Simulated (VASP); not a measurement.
The system is HgS.

```xyz
2
Lattice="0.0000 2.7908 2.7908 2.7908 0.0000 2.7908 2.7908 2.7908 0.0000" Properties=species:S:1:pos:R:3 pbc="T T T"
Hg    0.0000    0.0000    0.0000
S     2.7908    2.7908    2.7908
```

Measurements of this composition are mostly on another form, of space group No. 152.

- Program: VASP 6.6.1
- Task: single point
- Functional: PBE
- Potentials or basis: VASP PAW PBE potentials, release 64 (Hg, S)
- Cutoff: 520 eV
- k mesh: 8 × 8 × 8
- Occupations: fermi-dirac, width 0.05 eV
- Spin: no spin polarisation

On this cell: pressure -0.3 GPa; largest force zero by symmetry; band gap on the k mesh none (metal or under the smearing width).

The same run follows on a disturbed copy (atoms moved at random, drawn with an rms of 0.05 Å):

```
Hg S
1.0
     0.00000    2.79076    2.79076
     2.79076    0.00000    2.79076
     2.79076    2.79076    0.00000
Hg S
1 1
Cartesian
  0.0177 -0.0342 -0.0201
  2.7819 2.8129 2.7833
```

**Question.** What does the disturbed cell give?

**Answer.** The energy (extrapolated to zero smearing) moves by +1.6 meV/atom; pressure -0.2 GPa; largest force 0.099 eV/Å; band gap on the k mesh none (metal or under the smearing width).

Forces on the atoms (eV/Å):
```
Hg  -0.040  0.088  0.019
S    0.040 -0.088 -0.019
```

Stress tensor (GPa, compression positive):
```
-0.25  0.02  0.00
 0.02 -0.08 -0.01
 0.00 -0.01 -0.28
```

Run times: of two timed runs behind this (PBE single point; inputs of 2 atoms), the shorter took 10 s of wall time and the longer 75 s, on one MPI rank of Intel Xeon 6975P-C (Granite Rapids). Launch command: `mpirun -np 1 vasp_std > vasp.out`. The hosts were shared with other jobs.
